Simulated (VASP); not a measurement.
GaN:

```
Ga N
1.0
     0.28870   -2.29101   -1.98516
     0.00103    2.37266   -2.06681
     4.09578   -0.28768   -0.28973
Ga N
2 2
Cartesian
  2.1863 -0.1018 -2.1661
  0.0073 2.3644 -2.0668
  4.2299 -0.2532 -2.3113
  2.3475 -2.4214 -2.1392
```

The cell comes from a database or a generator and needn't be the stable form of this composition.

The cell isn't the ideal one: cell sheared at random, sigma 0.1, atoms nudged by 0.01 Å.

```yaml
Program: VASP 6.6.1
Task: relaxation of cell and atoms
Functional: SCAN
Potentials_or_basis: VASP PAW PBE potentials, release 64 (Ga_d, N)
Cutoff: 600 eV
k_mesh: 7 × 7 × 5
Occupations: gaussian, width 0.05 eV
Spin: no spin polarisation
```

At the start: pressure 3.6 GPa; volume 9.58 Å³/atom.

Question: Where does the relaxation end?

Answer: Over 13 steps the energy falls by 323.0 meV/atom and the volume is 9.36 Å³/atom (-2.3 %); space group Fm-3m (No. 225, to 0.05 Å).

The path:
```
step  energy change (eV)  largest force (eV/Å)  pressure (GPa)  volume (Å³)
   1              0.0000                0.2104            3.59        38.32
   2             -1.0011                0.1104           -6.13        38.91
   3             -1.0597                0.1403           -5.29        38.89
   4             -1.2300                0.0635            2.48        37.26
   5             -1.2325                0.0662            1.53        37.42
   6             -1.2814                0.0440           -0.82        37.59
   7             -1.2821                0.0561           -1.02        37.61
   8             -1.2901                0.0933            0.81        37.33
   9             -1.2903                0.0901            0.60        37.36
  10             -1.2914                0.0770           -0.54        37.50
  11             -1.2914                0.0779           -0.40        37.50
  12             -1.2921                0.0254           -0.11        37.44
  13             -1.2921                0.0168           -0.02        37.42
```

Final structure:
```
Ga N
1.0
    -0.00208   -2.10871   -2.10558
     0.00527    2.10652   -2.11104
     4.21102   -0.00488    0.00566
Ga N
2 2
Cartesian
  2.1075 -0.0043 -2.1044
  0.0055 2.1056 -2.1106
  4.2121 -0.0056 -2.1033
  2.1033 -2.1098 -2.1036
```

Caveat: the PAW data sets were made with another functional, which shifts forces and pressure a little.

Cost: the SCAN cell relaxation behind this (4 atoms in its input) took 23 min on one MPI rank of Intel Xeon 6975P-C (Granite Rapids). The command was `mpirun -np 1 vasp_std > vasp.out`. The host was shared with other jobs, which can slow a run.
